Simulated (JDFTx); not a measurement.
# Cu (Fm-3m) in JDFTx: notebook, part 2 of 3

JDFTx 1.7.0 (patched build).

## (3) Relaxation of cell and atoms, PBE

The input, Cu.in:

```
include Cu.lattice
coords-type Lattice
include Cu.ionpos

ion-species pseudo/Cu.upf
elec-cutoff 52
elec-ex-corr gga-PBE
kpoint-folding 10 10 10
elec-smearing Fermi 0.0018374661
elec-n-bands 15
electronic-SCF nIterations 100 energyDiffThreshold 1e-09
electronic-minimize nIterations 30 energyDiffThreshold 1e-7
forces-output-coords Cartesian
lattice-minimize nIterations 40 energyDiffThreshold 1e-6

dump-name run.$VAR
dump End Ecomponents EigStats BandEigs Kpoints Forces Stress
```

The input, Cu.lattice:

```
lattice \
    0.0000000000     3.4156799703     3.4156799703 \
    3.4156799703     0.0000000000     3.4156799703 \
    3.4156799703     3.4156799703     0.0000000000
```

The input, Cu.ionpos:

```
ion Cu     0.0000000000     0.0000000000     0.0000000000 1
```

Potentials or basis: PseudoDojo-SR-PBE-0.5-stringent with smoothed tails.

Command:

```bash
$ jdftx -c 1 -i Cu.in -o Cu.out
```

Log:

```text
*************** JDFTx 1.7.0 (patched build) ***************

Input parsed successfully to the following command list (including defaults):
[... the input with its defaults ...]

---------- Setting up symmetries ----------

Found 48 point-group symmetries of the bravais lattice
Found 48 space-group symmetries with basis
Applied RMS atom displacement 0 bohrs to make symmetries exact.

---------- Initializing the Grid ----------
R =
[            0      3.41568      3.41568  ]
[      3.41568            0      3.41568  ]
[      3.41568      3.41568            0  ]
unit cell volume = 79.7006
G =
[  -0.919756   0.919756   0.919756  ]
[   0.919756  -0.919756   0.919756  ]
[   0.919756   0.919756  -0.919756  ]
Minimum fftbox size, Smin = [  32  32  32  ]
Chosen fftbox size, S = [  32  32  32  ]

---------- Exchange Correlation functional ----------
Initalized PBE GGA exchange.
Initalized PBE GGA correlation.

---------- Setting up pseudopotentials ----------
Width of ionic core gaussian charges (only for fluid interactions / plotting) set to 0

Reading pseudopotential file 'pseudo/Cu.upf':
  'Cu' pseudopotential, 'PBE' functional
  Generated using ONCVPSP code by D. R. Hamann
  19 valence electrons, 4 orbitals, 6 projectors, 1001 radial grid points, with lMax = 2
    3S    l: 0   occupation:  2.0   eigenvalue: -4.215294
    3P    l: 1   occupation:  6.0   eigenvalue: -2.651240
    3D    l: 2   occupation: 10.0   eigenvalue: -0.185165
    4S    l: 0   occupation:  1.0   eigenvalue: -0.169411
  Core radius for overlap checks: 1.55 bohrs.

Initialized 1 species with 1 total atoms.

Folded 1 k-points by 10x10x10 to 1000 k-points.

---------- Setting up k-points, bands, fillings ----------
Reduced to 47 k-points under symmetry.
Computing the number of bands and number of electrons
Calculating initial fillings.
nElectrons:  19.000000   nBands: 15   nStates: 47

----- Setting up reduced wavefunction bases (one per k-point) -----
average nbasis = 1427.271 , ideal nbasis = 1427.449

---------- Setting up ewald sum ----------
Optimum gaussian width for ewald sums = 1.741323 bohr.
Real space sum over 2197 unit cells with max indices [  6  6  6  ]
Reciprocal space sum over 2197 terms with max indices [  6  6  6  ]

---------- Allocating electronic variables ----------
Initializing wave functions:  linear combination of atomic orbitals
Note: number of bands (15) exceeds available atomic orbitals (10)
Cu pseudo-atom occupations:   s ( 2 1 )  p ( 6 )  d ( 10 )
	FillingsUpdate:  mu: +0.565994306  nElectrons: 19.000000
LCAOMinimize: Iter:   0  F: -188.4502160959536923  |grad|_K:  6.571e-03  alpha:  1.000e+00
	FillingsUpdate:  mu: +0.653587096  nElectrons: 19.000000
LCAOMinimize: Iter:   1  F: -188.5143265698457640  |grad|_K:  1.755e-03  alpha:  4.418e-01  linmin:  3.123e-01  cgtest: -1.155e+00
LCAOMinimize: 	Bad step direction: g.d > 0.
[... 14 lines of inner loops ...]
LCAOMinimize: Iter:   6  F: -188.5206600079030466  |grad|_K:  2.194e-07  alpha:  9.673e-01  linmin:  2.061e-04  cgtest: -6.373e-02
	FillingsUpdate:  mu: +0.620686396  nElectrons: 19.000000
LCAOMinimize: Iter:   7  F: -188.5206600080191777  |grad|_K:  8.637e-08  alpha:  4.536e-01  linmin:  2.152e-04  cgtest: -9.452e-04
LCAOMinimize: Converged (|Delta F|<1.000000e-06 for 2 iters).

--------- Lattice Minimization ---------

-------- Electronic minimization -----------
Will mix electronic density at each iteration.
	FillingsUpdate:  mu: +0.620686396  nElectrons: 19.000000
	FillingsUpdate:  mu: +0.616449439  nElectrons: 19.000000
SCF: Cycle:  0   F: -188.529385652144754   dF: -8.726e-03   |Residual|: 6.761e-02   |deigs|: 2.587e-01
	FillingsUpdate:  mu: +0.627315228  nElectrons: 19.000000
SCF: Cycle:  1   F: -188.531334465438619   dF: -1.949e-03   |Residual|: 2.511e-02   |deigs|: 1.954e-02
	FillingsUpdate:  mu: +0.622585981  nElectrons: 19.000000
SCF: Cycle:  2   F: -188.531911013734884   dF: -5.765e-04   |Residual|: 9.563e-03   |deigs|: 6.552e-03
	FillingsUpdate:  mu: +0.622796481  nElectrons: 19.000000
SCF: Cycle:  3   F: -188.531924251179390   dF: -1.324e-05   |Residual|: 8.544e-04   |deigs|: 8.146e-04
	FillingsUpdate:  mu: +0.622637289  nElectrons: 19.000000
SCF: Cycle:  4   F: -188.531924563699818   dF: -3.125e-07   |Residual|: 5.376e-04   |deigs|: 2.449e-04
	FillingsUpdate:  mu: +0.622684775  nElectrons: 19.000000
SCF: Cycle:  5   F: -188.531924752942444   dF: -1.892e-07   |Residual|: 3.170e-05   |deigs|: 9.555e-05
	FillingsUpdate:  mu: +0.622686455  nElectrons: 19.000000
SCF: Cycle:  6   F: -188.531924762704023   dF: -9.762e-09   |Residual|: 1.763e-05   |deigs|: 5.485e-05
	FillingsUpdate:  mu: +0.622681999  nElectrons: 19.000000
SCF: Cycle:  7   F: -188.531924764485467   dF: -1.781e-09   |Residual|: 1.451e-05   |deigs|: 3.808e-05
	FillingsUpdate:  mu: +0.622683562  nElectrons: 19.000000
SCF: Cycle:  8   F: -188.531924765069050   dF: -5.836e-10   |Residual|: 3.577e-06   |deigs|: 6.685e-05
	FillingsUpdate:  mu: +0.622683032  nElectrons: 19.000000
SCF: Cycle:  9   F: -188.531924765178644   dF: -1.096e-10   |Residual|: 1.012e-06   |deigs|: 1.996e-05
SCF: Converged (|Delta E|<1.000000e-09 for 2 iters).

Setting wave functions to eigenvectors of Hamiltonian
# Lattice vectors:
R =
[            0      3.41568      3.41568  ]
[      3.41568            0      3.41568  ]
[      3.41568      3.41568            0  ]
unit cell volume = 79.7006
[... 11 lines left out ...]
# Ionic positions in lattice coordinates:
ion Cu   0.000000000000000   0.000000000000000   0.000000000000000 1

# Forces in Cartesian coordinates:
force Cu   0.000000000000000   0.000000000000000   0.000000000000000 1

# Energy components:
   Eewald =     -121.1424389248120406
       EH =       59.4790991436834062
     Eloc =     -163.5037152064866461
      Enl =      -36.2850878025666219
      Exc =      -24.1291407053813423
 Exc_core =        4.7643437709580558
       KE =       92.2851951059273574
-------------------------------------
     Etot =     -188.5317446186778056
       TS =        0.0001801465008524
-------------------------------------
        F =     -188.5319247651786441

LatticeMinimize: Iter:   0  F: -188.531924765178644  |grad|_K:  1.759e-03

#--- Lowdin population analysis ---
# oxidation-state Cu +0.171

-------- Electronic minimization -----------
Will mix electronic density at each iteration.
	FillingsUpdate:  mu: +0.622683032  nElectrons: 19.000000
	FillingsUpdate:  mu: +0.622077811  nElectrons: 19.000000
SCF: Cycle:  0   F: -188.531927694705757   dF: -1.579e-07   |Residual|: 2.494e-04   |deigs|: 1.230e-05
	FillingsUpdate:  mu: +0.622133901  nElectrons: 19.000000
SCF: Cycle:  1   F: -188.531927747062014   dF: -5.236e-08   |Residual|: 9.670e-05   |deigs|: 8.332e-05
	FillingsUpdate:  mu: +0.622118453  nElectrons: 19.000000
SCF: Cycle:  2   F: -188.531927755451477   dF: -8.389e-09   |Residual|: 6.335e-06   |deigs|: 2.936e-05
	FillingsUpdate:  mu: +0.622119326  nElectrons: 19.000000
SCF: Cycle:  3   F: -188.531927755543563   dF: -9.209e-11   |Residual|: 1.764e-06   |deigs|: 1.297e-05
	FillingsUpdate:  mu: +0.622118880  nElectrons: 19.000000
SCF: Cycle:  4   F: -188.531927755567096   dF: -2.353e-11   |Residual|: 2.251e-06   |deigs|: 1.162e-05
SCF: Converged (|Delta E|<1.000000e-09 for 2 iters).

Setting wave functions to eigenvectors of Hamiltonian
LatticeMinimize: 	Wolfe criterion not satisfied: alpha: 1  (E-E0)/|gdotd0|: -0.966423  gdotd/gdotd0: 0.92854 (taking cubic step)

-------- Electronic minimization -----------
Will mix electronic density at each iteration.
	FillingsUpdate:  mu: +0.622118880  nElectrons: 19.000000
	FillingsUpdate:  mu: +0.620910276  nElectrons: 19.000000
SCF: Cycle:  0   F: -188.531932865041682   dF: -6.152e-07   |Residual|: 5.222e-04   |deigs|: 9.387e-06
	FillingsUpdate:  mu: +0.621026371  nElectrons: 19.000000
SCF: Cycle:  1   F: -188.531933080980281   dF: -2.159e-07   |Residual|: 2.154e-04   |deigs|: 1.713e-04
	FillingsUpdate:  mu: +0.620992528  nElectrons: 19.000000
SCF: Cycle:  2   F: -188.531933122320595   dF: -4.134e-08   |Residual|: 5.241e-06   |deigs|: 5.215e-05
	FillingsUpdate:  mu: +0.620992339  nElectrons: 19.000000
SCF: Cycle:  3   F: -188.531933122616238   dF: -2.956e-10   |Residual|: 3.596e-06   |deigs|: 1.110e-05
	FillingsUpdate:  mu: +0.620992913  nElectrons: 19.000000
SCF: Cycle:  4   F: -188.531933122707159   dF: -9.092e-11   |Residual|: 1.254e-06   |deigs|: 1.028e-05
SCF: Converged (|Delta E|<1.000000e-09 for 2 iters).

Setting wave functions to eigenvectors of Hamiltonian
# Lattice vectors:
R =
[            0       3.4181       3.4181  ]
[       3.4181            0       3.4181  ]
[       3.4181       3.4181            0  ]
unit cell volume = 79.87

# Strain tensor in Cartesian coordinates:
[   0.00070809            0            0  ]
[            0   0.00070809            0  ]
[            0            0   0.00070809  ]

# Stress tensor in Cartesian coordinates [Eh/a0^3]:
[ -4.38447e-05            0            0  ]
[            0 -4.38447e-05            0  ]
[            0            0 -4.38447e-05  ]
[... 185 lines left out ...]
# Ionic positions in lattice coordinates:
ion Cu   0.000000000000000   0.000000000000000   0.000000000000000 1

# Forces in Cartesian coordinates:
force Cu  -0.000000000000000   0.000000000000000  -0.000000000000000 1

# Energy components:
   Eewald =     -120.6980160062115743
       EH =       59.7769336560761460
     Eloc =     -164.2444814754035178
      Enl =      -36.2890696015123453
      Exc =      -24.1266169001283330
 Exc_core =        4.7643427579043802
       KE =       92.2851369160882768
-------------------------------------
     Etot =     -188.5317706531869817
       TS =        0.0001781113191028
-------------------------------------
        F =     -188.5319487645060974

LatticeMinimize: Iter:   4  F: -188.531948764506097  |grad|_K:  1.093e-05  alpha:  1.000e+00  linmin: -1.000e+00
LatticeMinimize: Converged (|Delta F|<1.000000e-06 for 2 iters).

#--- Lowdin population analysis ---
# oxidation-state Cu +0.170

Dumping 'run.eigStats' ...
	eMin: -3.519767 at state 0 ( [ +0.000000 +0.000000 +0.000000 ] spin 0 )
	HOMO: +0.612931 at state 10 ( [ +0.000000 +0.100000 +0.500000 ] spin 0 )
	mu  : +0.613954
	LUMO: +0.621323 at state 36 ( [ +0.100000 +0.300000 +0.500000 ] spin 0 )
	eMax: +1.816533 at state 26 ( [ +0.000000 +0.300000 -0.300000 ] spin 0 )
	HOMO-LUMO gap: +0.008392
	Optical gap  : +0.065597 at state 36 ( [ +0.100000 +0.300000 +0.500000 ] spin 0 )
Done!
[note: the HOMO, LUMO and gaps printed at the end count levels as full or empty at half filling, so they show a gap where a level is partly filled]
```

Results:

```yaml
Free_energy: -5130.2157 eV
Relaxed_volume: 11.94 Å³/atom
Relaxed_cell: a = 2.566 Å, b = 2.566 Å, c = 2.566 Å, α = 60.00°, β = 60.00°, γ = 60.00°
Space_group_after_relaxing_to_0.05_Å: Fm-3m (No. 225)
Energy_gained_by_relaxing: 0.7 meV/atom
Ionic_steps: 5
Pressure_after_relaxing: 0.0 GPa
Band_gap_on_the_k_mesh: none (metal or under the smearing width)
```

The path:
```
step  energy change (eV)  largest force (eV/Å)  pressure (GPa)  volume (Å³)
   1              0.0000                0.0000            1.61        11.81
   2             -0.0002                0.0000            1.29        11.84
   3             -0.0006                0.0000            0.11        11.93
   4             -0.0007                0.0000            0.02        11.94
   5             -0.0007                0.0000            0.01        11.94
```

Final structure:
```xyz
1
Lattice="0.0000 1.8142 1.8142 1.8142 0.0000 1.8142 1.8142 1.8142 0.0000" Properties=species:S:1:pos:R:3 pbc="T T T"
Cu    0.0000    0.0000    0.0000
```

PBE usually gives volumes a little too large and moduli too small. Zero-point motion and thermal expansion aren't in these numbers.

## (4) Relaxation of cell and atoms, PBE

Changes to Cu.in since step 3:

```diff
@@ -5,3 +5,3 @@
 ion-species pseudo/Cu.upf
-elec-cutoff 52
+elec-cutoff 50
 elec-ex-corr gga-PBE
```

Cu.lattice is that of step 3.

Cu.ionpos is that of step 3.

Potentials or basis: SG15-PBE-1.2 with smoothed tails.

Command:

```bash
$ jdftx -c 1 -i Cu.in -o Cu.out
```

Results (log left out):

```
Free energy                            : -4968.9290 eV
Relaxed volume                         : 11.98 Å³/atom
Relaxed cell                           : a = 2.569 Å, b = 2.569 Å, c = 2.569 Å, α = 60.00°, β = 60.00°, γ = 60.00°
Space group after relaxing (to 0.05 Å) : Fm-3m (No. 225)
Energy gained by relaxing              : 1.1 meV/atom
Ionic steps                            : 5
Pressure after relaxing                : 0.0 GPa
Band gap on the k mesh                 : none (metal or under the smearing width)
```

Step by step:
```csv
step,energy change (eV),largest force (eV/Å),pressure (GPa),volume (Å³)
1,0.0000,0.0000,2.09,11.81
2,-0.0004,0.0000,1.72,11.84
3,-0.0011,0.0000,-0.05,11.99
4,-0.0011,0.0000,0.00,11.98
5,-0.0011,0.0000,0.00,11.98
```

Final structure:
```
Cu
1.0
     0.00000    1.81634    1.81634
     1.81634    0.00000    1.81634
     1.81634    1.81634    0.00000
Cu
1
Direct
  0.00000 0.00000 0.00000
```

Levels at points of the mesh, in eV from the Fermi level:
| k point | band 8 | band 9 | band 10 | band 11 | band 12 | band 13 |
| --- | --- | --- | --- | --- | --- | --- |
| (0.00, 0.00, 0.00) | -2.89 | -2.07 | -2.07 | 22.81 | 25.22 | 25.22 |
| (0.00, 0.00, 0.50) | -1.52 | -1.52 | -0.87 | 3.78 | 21.25 | 22.01 |
| (0.00, 0.50, 0.50) | -1.38 | -1.38 | 1.60 | 7.11 | 13.10 | 13.10 |

(Part 2 of 3 ends here.)
